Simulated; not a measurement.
LuC$_{2}$, one cell by several methods

```
Lu C
1.0
    -1.78296    1.78296    3.02895
     1.78296   -1.78296    3.02895
     1.78296    1.78296   -3.02895
Lu C
1 2
Cartesian
  0.0000 0.0000 0.0000
  0.0000 0.0000 3.6828
  0.0000 0.0000 2.3751
```

Atom numbers follow the list: Lu1, C2, C3.

Conventional cell: a = 3.566 Å, b = 3.566 Å, c = 6.058 Å, α = 90.00°, β = 90.00°, γ = 90.00°. Lu (atom 1) is surrounded by 10 C at 2.38 to 2.60 Å. C (atom 2) has 1 C at 1.31 Å as nearest neighbours.

The cell is the one relaxed in the Materials Project (mp-8371), not relaxed further here; entries there can be hypothetical.

No spin–orbit coupling, which matters for the heavy atoms here.

All numbers are computed: DFT, LDA, PAW with the program's default frozen-core files, scalar-relativistic; DFT, LDA, all-electron PAW with datasets made for the crystal, scalar-relativistic; DFT, LDA, all-electron LAPW, scalar-relativistic.

For PAW: a Γ-centred 14×14×14 k mesh, Fermi–Dirac smearing of 0.08 eV, cutoff 420 eV, no spin polarisation; the PAW files were made with PBE, and the program remakes their frozen cores for this functional. The crystal-made all-electron datasets (AE datasets) take a cutoff of 660 eV at this cell. LAPW targets a basis error of 1 meV/atom. The runs share mesh, smearing and spin set-up. Plane-wave (PAW) pressures include the program's estimate of the Pulay term.

Stress and pressure are positive in compression.

Levels count from the Fermi level.

```tsv
quantity	PAW	AE datasets	LAPW
pressure (GPa)	-9.54	-9.53	-9.53
stress xx (GPa)	-8.13	-8.10	-8.10
stress zz (GPa)	-12.35	-12.38	-12.38
force on C2, z (eV/Å)	-0.398	-0.398	-0.398
highest filled level at Γ (eV)	-0.701	-0.701	-0.701
lowest empty level at Γ (eV)	0.449	0.451	0.451
highest filled level at M (eV)	-0.943	-0.943	-0.943
lowest empty level at M (eV)	2.983	2.984	2.984
```

PAW's pressure differs from the LAPW value by about 0.01 GPa or less.

Cost: 3 timed runs behind this (inputs of 3 atoms) needed 37 s to 4.4 min of wall time each, on one thread of Arm Neoverse V2. Launch command: `dft run input.yaml --threads 1 --pin off --max-ram 4096MiB --backend cpu --events-out ev --progress --plain --runs-dir out`. The hosts were shared, and the program was a development build.
